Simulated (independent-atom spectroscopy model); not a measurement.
Simulated ion backscattering from a thin film (Rutherford cross sections with L'Ecuyer screening, mean atomic weights, no energy loss or resonances); ideal resolution, and atoms about as light as the ion give no peak. Conditions: 1.5 MeV ⁴He ions, scattering angle 150°.

Question: Which composition gives this spectrum?

```csv
energy (keV),relative intensity
350,0.29
577,4.4
923,3.3
1396,100.0
```

In this model the signal per atom, relative to the largest, is 0.00294 for the peak at 350, 0.00870 for the peak at 577, 0.0332 for the peak at 923, 1.00 for the peak at 1396.

A. BPPbO₅
B. B₂P₂Pb₂O₅
C. B₂P₂Pb₂O₃
D. B₂P₃Pb₂O₅

Answer: A. Assignments: 350 B, 577 O, 923 P, 1396 Pb. Intensity over signal per atom gives B 0.29/0.00294 ≈ 100, O 4.4/0.00870 ≈ 500, P 3.3/0.0332 ≈ 100, Pb 100.0/1.00 ≈ 100, in the ratio 1 : 5 : 1 : 1.
